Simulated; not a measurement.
**KBr: from supercell energies to defect levels (Ti on the K site)**

All numbers below come from DFT PBE, scalar-relativistic, plane waves, PAW. Settings: 420 eV cutoff, 2×2×2 k-mesh, shifted by half a step, Gaussian smearing of 0.01 eV, collinear spin.

Host crystal, relaxed:

```
K Br
1.0
     0.00000    3.34997    3.34997
     3.34997    0.00000    3.34997
     3.34997    3.34997    0.00000
K Br
1 1
Direct
  0.00000 0.00000 0.00000
  0.50000 0.50000 0.50000
```

The Ti on the K site was set at (0.000, 0.000, 0.000) of the host cell, in a supercell of 32 sites (1203 Å³), relaxed at fixed cell in each charge q. In charge +1 some atom moved by up to 0.6 Å, so the relaxed defect can differ in kind from the start: near the site, 6 Br at 3.35 Å became 6 Br at 2.79 Å (charge +1). The host's Kohn–Sham gap is 4.32 eV and its static dielectric constant 5.7 (mean). For each charge: the supercell's free energy over the neutral one with q electrons exchanged at the valence band top, F(q) − F(0) + qE_v; the image-charge term; and the term that aligns the potential far from the defect with the host's.

```csv
q,F(q) − F(0) + qE_v (eV),image charge (eV),alignment (eV)
+1,-4.131,0.346,-0.140
0,0.000,0.000,0.000
-1,4.591,0.346,-0.020
```

Problem. Add the terms and find the levels between neighbouring charges, ε(q/q′) = [A(q′) − A(q)]/(q − q′), with and without the two corrections.

Solution. A(q): -3.926 eV for +1, 0.000 eV for 0, 4.917 eV for -1.
```csv
level,corrected (eV over E_v),uncorrected (eV)
(+1/0),3.93,4.13
(0/-1),4.92,4.59
```

As a check, a point charge in a simple cubic cell of this volume has q²αe²/(2εL) = 0.340 q² eV (e² = 14.40 eV Å, α = 2.837, L = 10.64 Å); the shape of the real cell can change it somewhat. The term grows as q², so it pushes donor levels down and acceptor levels up. The program doubts the alignment for q = +1, so levels beside it are uncertain by about that term.

Problem. Which of these charges is lowest with the Fermi level at the valence band top, at mid-gap and at the conduction band bottom?

Solution. The line A(q) + qE_F that lies lowest gives the charge: +1 at E_F = 0.00 eV, +1 at E_F = 2.16 eV, 0 at E_F = 4.32 eV. (0/-1) falls outside this Kohn–Sham gap, so the change of charge isn't reached within it; the real gap is usually wider and may hold a localised level, while a level that comes from a carrier in the host's bands only marks the band edge and moves with it. In charge +1, -1 the cell has partly filled levels, from a carrier spread over the host's bands, a defect level that the small cell broadens into a band, or a degenerate defect level that the symmetric start can't split, so the levels beside it are doubtful. In charge -1 the extra carrier may sit in the host's bands, sampled away from their edge; a term of -0.60 eV would put the level beside it at that edge (it also undoes corrections that don't apply to a spread carrier) and isn't included above. Charges beyond those computed could lie lower near the band edges.

Problem. The neutral defect forms at 4.38 eV with atoms taken from and returned to the elements. What are the formation energies at those three Fermi levels, and what share of sites would hold the defect at 1200 K with E_F at mid-gap, if the host still stood at that temperature?

Solution. E_f = E_f(0) + A(q) + qE_F = 0.46, 2.62, 4.38 eV. In the dilute limit the share is exp(−E_f/k_BT) = exp(−2.618/0.1034) = 1.0×10⁻¹¹, leaving out degeneracy and vibrational entropy. Both elements stand at their elemental potentials, a limit that the host or competing compounds often put out of reach. The small cell and the narrow Kohn–Sham gap leave errors of tenths of an eV or more, which change the share by orders of magnitude.

Run times: 7 of the runs behind this needed 4.4 to 91 s of wall time each (median 11 s), on 1 to 4 threads of Arm Neoverse V2 or Intel Xeon Platinum 8581C (Emerald Rapids), where recorded. Among them: PBE single point, 6.9 s on 4 threads; PBE relaxation (3 runs), 45 to 91 s each on 4 threads. Launch command of the longest: `dft run input.yaml --threads 4 --pin off --max-ram 6144MiB --backend cpu --events-out ev --progress --plain --runs-dir out`. Each time covers all that its run computed. Some machines were shared, and the program was a development build.
